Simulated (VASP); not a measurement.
EuO (mix): single point with PBE

**The experiment to reproduce.**

From a printed reference work, monograph, for a bulk crystal of EuO at 300 K: band gap 1.115 eV (optical).

Crystal: EuO (mix).

```
Eu O
1.0
     0.00000    2.53062    2.53062
     2.53062    0.00000    2.53062
     2.53062    2.53062    0.00000
Eu O
1 1
Direct
  0.00000 0.00000 0.00000
  0.50000 0.50000 0.50000
```

- Program: VASP 6.6.1
- Task: single point
- Functional: PBE
- Potentials or basis: VASP PAW PBE potentials, release 64 (Eu, O)
- Cutoff: 600 eV
- k mesh: 14 × 14 × 14
- Occupations: gaussian, width 0.1 eV
- Spin: collinear spin, ferromagnetic start
- Starting moments: [7.28, 0.0] μB
- Dipole correction: no
- Further INCAR settings: ALGO = Normal; EDIFF = 1e-06; NBANDS = 22

```
Pressure                                              : -0.2 GPa
Net moment                                            : 6.94 μB per cell
Site moments                                          : Eu +6.57; O -0.10 μB
Valence electrons inside the program's atomic spheres : Eu 14.83; O 4.96
```

Levels at points of the mesh, in eV from the Fermi level:
Spin up:
```tsv
k point	band 13	band 14	band 15	band 16	band 17	band 18
(0.00, 0.00, 0.00)	-0.20	0.07	0.07	0.07	1.60	1.60
(0.50, 0.00, 0.00)	-0.31	-0.29	-0.26	2.31	4.50	4.50
(0.50, 0.50, 0.00)	-0.40	-0.32	-0.05	-0.05	3.64	5.91
```
Spin down:
| k point | band 4 | band 5 | band 6 | band 7 | band 8 | band 9 | band 10 | band 11 | band 12 | band 13 |
| --- | --- | --- | --- | --- | --- | --- | --- | --- | --- | --- |
| (0.00, 0.00, 0.00) | -17.57 | -17.57 | -3.93 | -3.93 | -3.93 | 0.90 | 2.71 | 2.71 | 2.71 | 3.60 |
| (0.50, 0.00, 0.00) | -17.67 | -16.31 | -5.99 | -5.07 | -5.07 | 3.14 | 3.65 | 4.09 | 4.09 | 4.50 |
| (0.50, 0.50, 0.00) | -18.05 | -18.05 | -3.86 | -3.83 | -3.83 | -0.38 | 4.13 | 4.22 | 4.35 | 4.35 |

Run time: 2.3 min on 1 thread of Intel(R) Xeon(R) 6975P-C (Granite Rapids), with other jobs on the host, peak memory 0.31 GiB.

Against the measured gap of EuO, 1.115 eV (optical; 300 K; a printed reference work, monograph), the calculated 0.00 eV is off by -1.11 eV. So large a miss can be the level of theory's own, or it may mean another phase, state or a wrong row. Spin-orbit coupling on Eu is left out. The value is that of PBE on a finite k mesh, which can miss the band edges, without temperature or zero-point motion. Semilocal functionals fall short of measured gaps as a rule. The run's magnetic order (collinear spin, ferromagnetic start) needn't be the measured crystal's.

Caveat: spin-orbit coupling is left out, which moves the levels of the heavy elements; a cell with one magnetic atom can't hold antiferromagnetic order, which such compounds often take; without U or exact exchange the f levels are misplaced, which can close gaps and shift moments and volumes. The state reached can hang on the start; a lower one may exist.
